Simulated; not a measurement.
# TiRu: band structure with PBEsol+D4

Crystal: TiRu.

```
Ru Ti
1.0
     3.06700    0.00000    0.00000
     0.00000    3.06700    0.00000
     0.00000    0.00000    3.06700
Ru Ti
1 1
Direct
  0.00000 0.00000 0.00000
  0.50000 0.50000 0.50000
```

| Property | Result |
| --- | --- |
| Program | unnamed code |
| Task | band structure |
| Functional | PBEsol |
| Dispersion | D4 |
| Potentials or basis | all-electron LAPW, scalar-relativistic |
| Cutoff | 270 eV (chosen from the basis error) |
| Basis error allowed | 0.001 eV/atom |
| k mesh | 9 × 9 × 9 |
| Occupations | methfessel-paxton, width 0.1 eV |
| Spin | no spin polarisation |

The pressure is -6.7 GPa and the band gap along the path is none (metal or under the smearing width).

Levels at the corners of the path, in eV from the Fermi level:
| point | band 15 | band 16 | band 17 | band 18 | band 19 | band 20 | band 21 | band 22 | band 23 |
| --- | --- | --- | --- | --- | --- | --- | --- | --- | --- |
| Γ | -4.92 | -4.92 | -1.44 | -1.44 | -1.44 | 1.55 | 1.55 | 3.30 | 3.30 |
| X | -3.36 | -3.13 | -1.69 | -1.69 | -0.90 | -0.49 | 0.69 | 0.69 | 1.90 |
| M | -4.75 | -3.04 | -3.04 | 0.53 | 0.97 | 1.31 | 1.31 | 1.91 | 2.88 |
| Γ | -4.92 | -4.92 | -1.44 | -1.44 | -1.44 | 1.55 | 1.55 | 3.30 | 3.30 |
| R | -3.41 | -3.41 | -1.41 | -1.41 | -1.41 | 0.61 | 0.61 | 2.95 | 2.95 |
| X | -3.36 | -3.13 | -1.69 | -1.69 | -0.90 | -0.49 | 0.69 | 0.69 | 1.90 |

It took 12 s on 1 thread of Intel(R) Xeon(R) Processor @ 2.70GHz, on a shared host, peak memory 0.33 GiB.

Caveat: pairwise dispersion overbinds metals, which lowers pressure and volume.
